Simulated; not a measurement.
## One structure type (Fm-3m), one member withheld

All numbers below come from an electronic-structure code, DFT, PBE, all-electron LAPW, scalar-relativistic.

All cells have space group Fm-3m and are held fixed (conventional cell and sites). Prototypes and MP cells are computed structures that needn't be known or stable phases of these compounds. Gaps are the smallest over the k mesh and a high-symmetry path; Bader charges come from PAW runs of the same cells. Open d or f shells run without spin or U come out metallic where the real compound may not be. Semilocal functionals give too small gaps and can close them; gaps under 0.4 eV may also close off the mesh. Rows with a moment start ferromagnetic; other orders may lie lower, and can open a gap.

Spin–orbit coupling is left out, though it moves levels of the heavy atoms by tenths of an eV or more.

Semilocal functionals without a Hubbard term describe localised f shells poorly; where the shell is localised, the real material differs.

CoO: a = 4.26 Å, b = 4.26 Å, c = 4.26 Å; Co 4a (0.000 0.000 0.000), O 4b (0.500 0.000 0.000); 15×15×15 mesh, smearing 0.05 eV, COD 1533087, reported
NiO: a = 4.18 Å, b = 4.18 Å, c = 4.18 Å; Ni 4a (0.000 0.000 0.000), O 4b (0.500 0.000 0.000); 17×17×17 mesh, smearing 0.03 eV, COD 4320487, reported
ZnO: a = 4.28 Å, b = 4.28 Å, c = 4.28 Å; Zn 4a (0.000 0.000 0.000), O 4b (0.500 0.000 0.000); 10×10×10 mesh, smearing 0.03 eV, COD 1534836, reported
SrO: a = 5.14 Å, b = 5.14 Å, c = 5.14 Å; Sr 4a (0.000 0.000 0.000), O 4b (0.500 0.000 0.000); 8×8×8 mesh, smearing 0.02 eV, COD 1100027, reported, may be off
VO: a = 4.25 Å, b = 4.25 Å, c = 4.25 Å; V 4a (0.000 0.000 0.000), O 4b (0.500 0.000 0.000); 13×13×13 mesh, smearing 0.03 eV, rocksalt type, relaxed by us
YbO: a = 4.86 Å, b = 4.86 Å, c = 4.86 Å; Yb 4a (0.000 0.000 0.000), O 4b (0.500 0.000 0.000); 13×13×13 mesh, smearing 0.05 eV, COD 9008772, reported

| compound | P (GPa) | gap (eV) | cell moment (μB) | Bader charges (e) |
| --- | --- | --- | --- | --- |
| CoO | -1.8 | none | 2.9 | Co +1.24, O -1.24 |
| NiO | 4.7 | none | 1.8 | Ni +1.14, O -1.14 |
| ZnO | 6.1 | 0.92 | unpolarised run | Zn +1.27, O -1.27 |
| SrO | 2.9 | 3.31 | unpolarised run | Sr +1.48, O -1.48 |
| VO | 0.1 | none | 1.8 | V +1.42, O -1.42 |

Question: Predict the row of YbO (no spin polarisation).

Answer: P (GPa): -2.6, gap (eV): none, Bader charges (e): Yb +1.48, O -1.48.

Cost: 12 timed runs behind this (inputs of 2 atoms) took 3.5 to 81 s of wall time each (median 23 s), on one thread (processor not recorded). The program was a development build.
